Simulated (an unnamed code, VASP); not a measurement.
CdO (Monteponite): VASP beside the unnamed code

INCAR

```
SYSTEM = CdO
  ALGO = Fast
  EDIFF = 1E-6
  EDIFFG = -0.005
  ENCUT = 600
  GGA = PE
  IBRION = 2
  ISIF = 3
  ISMEAR = -1
  LASPH = .True.
  LCHARG = .False.
  LREAL = .False.
  LWAVE = .False.
  NELM = 100
  NSW = 40
  PREC = Accurate
  SIGMA = 0.05
```

KPOINTS

```
k-points
0
Gamma
  10 10 10
  0 0 0
```

Contents of POSCAR:

```
CdO
1.0
    0.0000000000      2.3495000000      2.3495000000
    2.3495000000      0.0000000000      2.3495000000
    2.3495000000      2.3495000000      0.0000000000
Cd O
1 1
Direct
    0.0000000000      0.0000000000      0.0000000000
    0.5000000000      0.5000000000      0.5000000000
```

The input input.yaml:

```yaml
crystal:
  lattice:
    - [0.0, 2.3495, 2.3495]
    - [2.3495, 0.0, 2.3495]
    - [2.3495, 2.3495, 0.0]
  atoms:
    - { symbol: Cd, position: [0.0, 0.0, 0.0] }
    - { symbol: O, position: [0.5, 0.5, 0.5] }
hamiltonian:
  xc: pbe
  pseudopotentials: { kind: paw }
kpoints:
  mp_grid: { grid: [10, 10, 10] }
scf:
  occupations: { method: fermi_dirac, width: 0.05 }
output:
  forces: true
  stress: true
relax:
  f_tol: 0.01
  max_steps: 40
  cell: { stress_tol: 0.05 }
```

Alike in both runs: task relaxation of cell and atoms; functional PBE; k mesh 10 × 10 × 10; occupations fermi-dirac, width 0.05 eV; no spin polarisation.

```csv
,VASP,unnamed code
version,VASP 6.6.1,unnamed code
potentials or method,"VASP PAW PBE potentials, release 54 (Cd, O)",unnamed-code PAW
plane-wave cutoff (eV),600,420
valence electrons in the cell,18,26
```

```tsv
	VASP	unnamed code	unnamed code less VASP
relaxed volume (Å³/atom)	13.66	13.55	-0.113
relaxed cell length with the largest relative difference (Å)	3.381	3.371	-0.0093
energy change over the relaxation (meV/atom)	-15	-10	+4.6
```

The two sets of potentials don't hold the same shells in valence.

Caveats: the plane-wave basis is chosen anew once the cell has moved, so the energies of steps on either side of that aren't comparable (unnamed code); the pressure holds a Pulay correction of +0.5 GPa for the finite cutoff (unnamed code). Zero-point motion and thermal expansion aren't in these numbers. PBE usually gives volumes a little too large and moduli too small.

Time and hardware:

|  | VASP | unnamed code |
| --- | --- | --- |
| wall time | not given | 4.5 s |
| run on | 1 core | 2 threads |
| processor | AMD EPYC 7R13 (Zen 3) | Arm Neoverse V1 |
| launch command | `mpirun -np 1 vasp_std > vasp.out` | `dft run input.yaml --threads 2 --pin off --max-ram 5632MiB --backend cpu --events-out ev --progress --plain --runs-dir out` |

Each run was timed once on a shared host, so it is rough. The unnamed code's time covers its whole relaxation, of 7 steps. The unnamed code was a development build. These times show the scale of the cost.
